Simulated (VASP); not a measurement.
# KCoF3 (Pm-3m) in VASP: reference runs, part 2 of 2

VASP 6.6.1. The steps go on from the part before.

### 3 Equation of state, PBE, collinear spin, ferromagnetic start, 12.68 Å³/atom (volume scaled by 0.94)

Input file INCAR:

```
  PREC = Accurate
  ENCUT = 520
  EDIFF = 1E-7
  ISMEAR = -1
  SIGMA = 0.05
  LREAL = F
  LASPH = T
  NELM = 120
  ALGO = Normal
  ISIF = 2
  LWAVE = F
  LCHARG = F
  ISPIN = 2
  MAGMOM = 2 0 0 0 0
  LORBIT = 11
  LMAXMIX = 4
  GGA = PE
  NBANDS = 32
```

Input file KPOINTS:

```
regular mesh
0
Gamma
  7 7 7
```

Input file POSCAR:

```
KCoF3
1.0
    3.9878950486      0.0000000000      0.0000000000
    0.0000000000      3.9878950486      0.0000000000
    0.0000000000      0.0000000000      3.9878950486
Co K F
1 1 3
Direct
    0.5000000000      0.5000000000      0.5000000000
    0.0000000000      0.0000000000      0.0000000000
    0.5000000000      0.5000000000      0.0000000000
    0.5000000000      0.0000000000      0.5000000000
    0.0000000000      0.5000000000      0.5000000000
```

Potentials or basis: VASP PAW PBE potentials, release 64 (Co, K_sv, F).

On the command line:

```console
cat potpaw_PBE.64/Co/POTCAR potpaw_PBE.64/K_sv/POTCAR potpaw_PBE.64/F/POTCAR > POTCAR
mpirun -np 1 vasp_std > vasp.out
```

It took 89 s on 1 thread of Intel Xeon Platinum 8488C (Sapphire Rapids), shared host; peak memory 0.22 GiB.

Results (log left out):

* Free energy: -24.2968 eV
* Pressure: 7.9 GPa
* Band gap on the k mesh: none (metal or under the smearing width)
* Net moment: 3.00 μB per cell
* Site moments: Co +2.69; K -0.00; F +0.09 μB
* Valence electrons inside the program's atomic spheres: Co 7.80; K 7.58; F 6.11

Caveat: a cell with one magnetic atom can't hold antiferromagnetic order, which such compounds often take; semilocal functionals often make such compounds metallic where correlation or magnetic order opens a gap, which also shifts bond lengths.

### 4 Equation of state, PBE, collinear spin, ferromagnetic start, 12.95 Å³/atom (volume scaled by 0.96)

Input file INCAR:

```
SYSTEM = KCoF3
PREC = Accurate
ENCUT = 520
EDIFF = 1E-7
ISMEAR = -1
SIGMA = 0.05
LREAL = .FALSE.
LASPH = .TRUE.
NELM = 150
ALGO = Normal
ISIF = 2
LWAVE = .FALSE.
LCHARG = .FALSE.
ISPIN = 2
MAGMOM = 2 0 0 0 0
LORBIT = 11
LMAXMIX = 4
GGA = PE
NBANDS = 32
```

Input file KPOINTS:

```
Automatic mesh
0
G
  7 7 7
  0 0 0
```

Edit POSCAR of step 3 so:

```diff
@@ -2,5 +2,5 @@
 1.0
-    3.9878950486      0.0000000000      0.0000000000
-    0.0000000000      3.9878950486      0.0000000000
-    0.0000000000      0.0000000000      3.9878950486
+    4.0159797418      0.0000000000      0.0000000000
+    0.0000000000      4.0159797418      0.0000000000
+    0.0000000000      0.0000000000      4.0159797418
 Co K F
```

On the command line:

```console
cat potpaw_PBE.64/Co/POTCAR potpaw_PBE.64/K_sv/POTCAR potpaw_PBE.64/F/POTCAR > POTCAR
mpirun -np 1 vasp_std > vasp.out
```

It took 76 s on 1 thread of Intel Xeon Platinum 8488C (Sapphire Rapids), shared host; peak memory 0.22 GiB.

Results (log left out):

- Free energy: -24.3564 eV
- Pressure: 5.7 GPa
- Band gap on the k mesh: none (metal or under the smearing width)
- Net moment: 3.00 μB per cell
- Site moments: Co +2.70; K -0.00; F +0.09 μB
- Valence electrons inside the program's atomic spheres: Co 7.76; K 7.57; F 6.10

Caveat: a cell with one magnetic atom can't hold antiferromagnetic order, which such compounds often take; semilocal functionals often make such compounds metallic where correlation or magnetic order opens a gap, which also shifts bond lengths.

### 5 Equation of state, PBE, collinear spin, ferromagnetic start, 13.22 Å³/atom (volume scaled by 0.98)

Input file INCAR:

```
ALGO = Normal
EDIFF = 1E-7
ENCUT = 520
GGA = PE
ISIF = 2
ISMEAR = -1
ISPIN = 2
LASPH = True
LCHARG = False
LMAXMIX = 4
LORBIT = 11
LREAL = False
LWAVE = False
MAGMOM = 2 0 0 0 0
NBANDS = 32
NELM = 120
PREC = Accurate
SIGMA = 0.05
```

Input file KPOINTS:

```
k-points
0
Gamma
  7 7 7
```

Edit POSCAR of step 4 so:

```diff
@@ -2,5 +2,5 @@
 1.0
-    4.0159797418      0.0000000000      0.0000000000
-    0.0000000000      4.0159797418      0.0000000000
-    0.0000000000      0.0000000000      4.0159797418
+    4.0436770291      0.0000000000      0.0000000000
+    0.0000000000      4.0436770291      0.0000000000
+    0.0000000000      0.0000000000      4.0436770291
 Co K F
```

On the command line:

```console
cat potpaw_PBE.64/Co/POTCAR potpaw_PBE.64/K_sv/POTCAR potpaw_PBE.64/F/POTCAR > POTCAR
mpirun -np 1 vasp_std > vasp.out
```

Wall time 75 s (1 thread of Intel Xeon Platinum 8488C (Sapphire Rapids), shared host); peak memory 0.22 GiB.

It converged, with:

| Item | Value |
| --- | --- |
| Free energy | -24.3985 eV |
| Pressure | 3.7 GPa |
| Band gap on the k mesh | none (metal or under the smearing width) |
| Net moment | 3.00 μB per cell |
| Site moments | Co +2.70; K -0.00; F +0.09 μB |
| Valence electrons inside the program's atomic spheres | Co 7.73; K 7.57; F 6.10 |

Caveat: a cell with one magnetic atom can't hold antiferromagnetic order, which such compounds often take; semilocal functionals often make such compounds metallic where correlation or magnetic order opens a gap, which also shifts bond lengths.

### 6 Equation of state, PBE, collinear spin, ferromagnetic start, 13.76 Å³/atom (volume scaled by 1.02)

Input file INCAR:

```
PREC = Accurate
ENCUT = 520
EDIFF = 1E-7
ISMEAR = -1
SIGMA = 0.05
LREAL = F
LASPH = T
NELM = 100
ALGO = Normal
ISIF = 2
LWAVE = F
LCHARG = F
ISPIN = 2
MAGMOM = 2 0 0 0 0
LORBIT = 11
LMAXMIX = 4
GGA = PE
NBANDS = 32
```

Input file KPOINTS:

```
regular mesh
0
Gamma
  7 7 7
```

Edit POSCAR of step 5 so:

```diff
@@ -2,5 +2,5 @@
 1.0
-    4.0436770291      0.0000000000      0.0000000000
-    0.0000000000      4.0436770291      0.0000000000
-    0.0000000000      0.0000000000      4.0436770291
+    4.0979610506      0.0000000000      0.0000000000
+    0.0000000000      4.0979610506      0.0000000000
+    0.0000000000      0.0000000000      4.0979610506
 Co K F
```

Potentials or basis: VASP PAW PBE potentials, release 64 (Co, K_sv, F).

On the command line:

```console
cat potpaw_PBE.64/Co/POTCAR potpaw_PBE.64/K_sv/POTCAR potpaw_PBE.64/F/POTCAR > POTCAR
mpirun -np 1 vasp_std > vasp.out
```

Run time: 76 s. Hardware: 1 thread of Intel Xeon Platinum 8488C (Sapphire Rapids), shared host; peak memory 0.22 GiB.

It converged, with:

* Free energy: -24.4379 eV
* Pressure: 0.4 GPa
* Band gap on the k mesh: none (metal or under the smearing width)
* Net moment: 3.00 μB per cell
* Site moments: Co +2.70; K -0.00; F +0.09 μB
* Valence electrons inside the program's atomic spheres: Co 7.66; K 7.56; F 6.09

Caveat: a cell with one magnetic atom can't hold antiferromagnetic order, which such compounds often take; semilocal functionals often make such compounds metallic where correlation or magnetic order opens a gap, which also shifts bond lengths.

### 7 Equation of state, PBE, collinear spin, ferromagnetic start, 14.03 Å³/atom (volume scaled by 1.04)

Input file INCAR:

```
SYSTEM = KCoF3
  PREC = Accurate
  ENCUT = 520
  EDIFF = 1E-7
  ISMEAR = -1
  SIGMA = 0.05
  LREAL = .False.
  LASPH = .True.
  NELM = 100
  ALGO = Normal
  ISIF = 2
  LWAVE = .False.
  LCHARG = .False.
  ISPIN = 2
  MAGMOM = 2 0 0 0 0
  LORBIT = 11
  LMAXMIX = 4
  GGA = PE
  NBANDS = 32
```

Input file KPOINTS:

```
Automatic mesh
0
Gamma
  7 7 7
  0 0 0
```

Edit POSCAR of step 6 so:

```diff
@@ -2,5 +2,5 @@
 1.0
-    4.0979610506      0.0000000000      0.0000000000
-    0.0000000000      4.0979610506      0.0000000000
-    0.0000000000      0.0000000000      4.0979610506
+    4.1245719330      0.0000000000      0.0000000000
+    0.0000000000      4.1245719330      0.0000000000
+    0.0000000000      0.0000000000      4.1245719330
 Co K F
```

On the command line:

```console
cat potpaw_PBE.64/Co/POTCAR potpaw_PBE.64/K_sv/POTCAR potpaw_PBE.64/F/POTCAR > POTCAR
mpirun -np 1 vasp_std > vasp.out
```

Run time: 68 s. Hardware: 1 thread of Intel Xeon Platinum 8488C (Sapphire Rapids), shared host; peak memory 0.24 GiB.

Results (log left out):

- Free energy: -24.4380 eV
- Pressure: -1.0 GPa
- Band gap on the k mesh: none (metal or under the smearing width)
- Net moment: 3.00 μB per cell
- Site moments: Co +2.71; K -0.00; F +0.09 μB
- Valence electrons inside the program's atomic spheres: Co 7.63; K 7.56; F 6.08

Caveat: a cell with one magnetic atom can't hold antiferromagnetic order, which such compounds often take; semilocal functionals often make such compounds metallic where correlation or magnetic order opens a gap, which also shifts bond lengths.

### 8 Equation of state, PBE, collinear spin, ferromagnetic start, 14.30 Å³/atom (volume scaled by 1.06)

Edit INCAR of step 7 so:

```diff
@@ -8,3 +8,3 @@
   LASPH = .True.
-  NELM = 100
+  NELM = 120
   ALGO = Normal
```

Input file KPOINTS:

```
regular mesh
0
Gamma
  7 7 7
  0 0 0
```

Edit POSCAR of step 7 so:

```diff
@@ -2,5 +2,5 @@
 1.0
-    4.1245719330      0.0000000000      0.0000000000
-    0.0000000000      4.1245719330      0.0000000000
-    0.0000000000      0.0000000000      4.1245719330
+    4.1508438001      0.0000000000      0.0000000000
+    0.0000000000      4.1508438001      0.0000000000
+    0.0000000000      0.0000000000      4.1508438001
 Co K F
```

On the command line:

```console
cat potpaw_PBE.64/Co/POTCAR potpaw_PBE.64/K_sv/POTCAR potpaw_PBE.64/F/POTCAR > POTCAR
mpirun -np 1 vasp_std > vasp.out
```

It took 68 s on 1 thread of Intel Xeon Platinum 8488C (Sapphire Rapids), shared host; peak memory 0.24 GiB.

The run converged. Its results:

* Free energy: -24.4272 eV
* Pressure: -2.2 GPa
* Band gap on the k mesh: none (metal or under the smearing width)
* Net moment: 3.00 μB per cell
* Site moments: Co +2.71; K -0.00; F +0.08 μB
* Valence electrons inside the program's atomic spheres: Co 7.61; K 7.56; F 6.08

Caveat: a cell with one magnetic atom can't hold antiferromagnetic order, which such compounds often take; semilocal functionals often make such compounds metallic where correlation or magnetic order opens a gap, which also shifts bond lengths.

### 9 Equation of state, PBE, collinear spin, ferromagnetic start

Potentials or basis: VASP PAW PBE potentials, release 64 (Co, K_sv, F).

No new run: the results of the series are fitted here.

Results:

```yaml
Equilibrium_volume: 13.90 Å³/atom
Bulk_modulus: 72 GPa
Pressure_derivative_of_the_bulk_modulus: 4.7
```

Energy against volume, from the lowest point:
| volume (Å³/atom) | energy (meV/atom) |
| --- | --- |
| 12.684 | 28.25 |
| 12.954 | 16.33 |
| 13.224 | 7.91 |
| 13.494 | 2.57 |
| 13.764 | 0.03 |
| 14.034 | 0.00 |
| 14.303 | 2.17 |
